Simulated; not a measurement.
# EuSi2Pd2: the effect of starting spin order

Crystal: EuSi2Pd2.

```
Eu Pd Si
1.0
    -2.11839    2.11839    4.97638
     2.11839   -2.11839    4.97638
     2.11839    2.11839   -4.97638
Eu Pd Si
1 2 2
Direct
  0.00000 0.00000 0.00000
  0.75000 0.25000 0.50000
  0.25000 0.75000 0.50000
  0.37845 0.37845 0.00000
  0.62155 0.62155 0.00000
```

The cell is a database's computed one.

Alike in all runs:

```yaml
Program: an electronic-structure code
Task: single point
Functional: PBE
Potentials_or_basis: built-in PAW
Cutoff: "420 eV (not typed: the program's choice for these potentials)"
k_mesh: 9 × 9 × 9
Occupations: fermi-dirac, width 0.05 eV
```

Problem. One run gave: energy over the lowest run 1370.0 meV/atom; pressure -1.8 GPa; largest force 0.36 eV/Å; final net moment 0.00 μB; final largest site moment 0.00 μB. Which starting spin order did it use?
A. random
B. fm
C. spin off

Solution. C.

| starting spin order | spin | starting moments | energy over the lowest run (meV/atom) | pressure (GPa) | largest force (eV/Å) | final net moment (μB) | final largest site moment (μB) |
| --- | --- | --- | --- | --- | --- | --- | --- |
| spin off | no spin polarisation | - | 1370.0 | -1.8 | 0.36 | 0.00 | 0.00 |
| fm | collinear spin, ferromagnetic start | [7.0, 0.0, 0.0, 0.0, 0.0] μB | 0.0 | 1.1 | 0.15 | 6.82 | 6.63 |
| random | collinear spin, random start | [1.5, 0.0, 0.0, 0.0, 0.0] μB | 0.0 | 1.1 | 0.15 | 6.82 | 6.63 |

Run times: 3 timed runs behind this (PBE single point; inputs of 5 atoms) took 28 s to 2.2 min of wall time each, on 2 threads of Arm Neoverse V2. Launch command: `dft run input.yaml --threads 2 --pin off --max-ram 5632MiB --backend cpu --events-out ev --progress --plain --runs-dir out`. The hosts were shared, so the times are rough. The program was a development build.
